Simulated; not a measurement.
## Energy, volume and coordination in SnO2

Theory: DFT PBE, scalar-relativistic, plane waves, PAW. Settings: cutoff 420 eV, Γ-centred meshes spaced at most about 0.3 Å⁻¹, and about 0.25 Å⁻¹ or finer for metals (2π included), Gaussian smearing. No spin polarisation.

Temperature and zero-point effects are left out. Rows are sorted by volume; energies count from the lowest form computed. Coordination counts O atoms around Sn (those within 1.25 times the shortest such distance or 1.15 times the sum of covalent radii). The table shows 7 of 10 forms computed.

```tsv
row	form	source	atoms	coordination	V (Å³/atom)	gap on mesh (eV)	ΔE (meV/atom)
1	fluorite type, Fm-3m	invented, matches a Materials Project cell	3	Sn 8	11.3	0	252
2	rutile type, P4_2/mnm	COD	6	Sn 6	12.6	0.68	0
3	cadmium chloride type, R-3m	invented, matches a Materials Project cell	3	Sn 6	14.9	2.03	149
4	cadmium iodide type, P-3m1	invented	3	Sn 6	16.5	2.30	153
5	I-43m	invented	18	Sn 4	28.9	2.35	343
6	P6_3/mmc	invented	12	Sn 4	29.5	1.42	429
7	Im-3m	invented	18	Sn 4	33.9	1.78	?
```

The cell of row 7:

```cif
data_structure
_symmetry_space_group_name_H-M 'Im-3m'
_symmetry_Int_Tables_number 229
_cell_length_a 10.6861
_cell_length_b 10.6861
_cell_length_c 10.6861
_cell_angle_alpha 90.000
_cell_angle_beta 90.000
_cell_angle_gamma 90.000
_cell_volume 1220.26
loop_
_atom_site_label
_atom_site_type_symbol
_atom_site_symmetry_multiplicity
_atom_site_Wyckoff_symbol
_atom_site_fract_x
_atom_site_fract_y
_atom_site_fract_z
_atom_site_occupancy
Sn1 Sn 12 d 0.25000 0.00000 0.50000 1
O1 O 24 h 0.84454 0.50000 0.15546 1
```

Task: How far above the lowest form does the open row lie?

Result: 0.40 eV/atom, which puts it above row 5 and below row 6. Counting O atoms around Sn, row 7 has Sn 4 and the lowest form (row 2) has Sn 6.

The lowest form is a structure that the Crystallography Open Database (COD) lists.

No dispersion correction is applied, so the spacing and binding between layers, chains or molecules are poorly described (R-3m, P-3m1), and this can change margins and order among such cells. Kohn–Sham gaps at this level usually fall short of measured ones. The zero gap of Fm-3m may come from the functional, which often closes small gaps. Cells relaxed within their symmetry can be saddle points. Some candidate types were left out of the draw beforehand, so a known form may be missing.
